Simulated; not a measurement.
Pb:

```
Pb
1.0
    -1.97966    1.97966    1.97966
     1.97966   -1.97966    1.97966
     1.97966    1.97966   -1.97966
Pb
1
Direct
  0.00000 0.00000 0.00000
```

This isn't the form of Pb at room conditions, which is fcc.

```yaml
Program: an electronic-structure code
Task: relaxation of cell and atoms
Functional: RPBE
Dispersion: D3(BJ)
Potentials_or_basis: built-in PAW
Cutoff: "420 eV (not typed: the program's choice for these potentials)"
k_mesh: 9 × 9 × 9
Occupations: fermi-dirac, width 0.05 eV
Spin: no spin polarisation
```

At the start: volume 31.03 Å³/atom.

Task: How do energy, volume and symmetry change on relaxing?

Result: It ends after 6 steps and the volume is 22.61 Å³/atom (-27.1 %); space group Im-3m (No. 229, to 0.05 Å).

Step by step:
```csv
step,energy change (eV),largest force (eV/Å),volume (Å³)
1,0.0000,0.0000,31.03
2,-0.4298,0.0000,26.71
3,-0.6346,0.0000,22.81
4,-0.6353,0.0000,22.53
5,-0.6354,0.0000,22.61
6,-0.6347,0.0000,22.61
```

Final structure:
```xyz
1
Lattice="-1.7813 1.7813 1.7813 1.7813 -1.7813 1.7813 1.7813 1.7813 -1.7813" Properties=species:S:1:pos:R:3 pbc="T T T"
Pb    0.0000    0.0000    0.0000
```

Caveat: the volume moved by over 15 %; the plane-wave basis is chosen anew once the cell has moved, so the energies of steps on either side of that aren't comparable; pairwise dispersion overbinds metals, which lowers pressure and volume; the PAW data sets come from PBE, with cores solved anew for the run's functional, which leaves a small shift of forces and pressure.

The RPBE+D3(BJ) cell relaxation behind this took 2.8 s on 2 threads of Arm Neoverse V2, with a peak memory of 0.29 GiB. Command: `dft run input.yaml --threads 2 --pin off --max-ram 5632MiB --backend cpu --events-out ev --progress --plain --runs-dir out`. The host was shared, so the time is rough. The program was a development build.
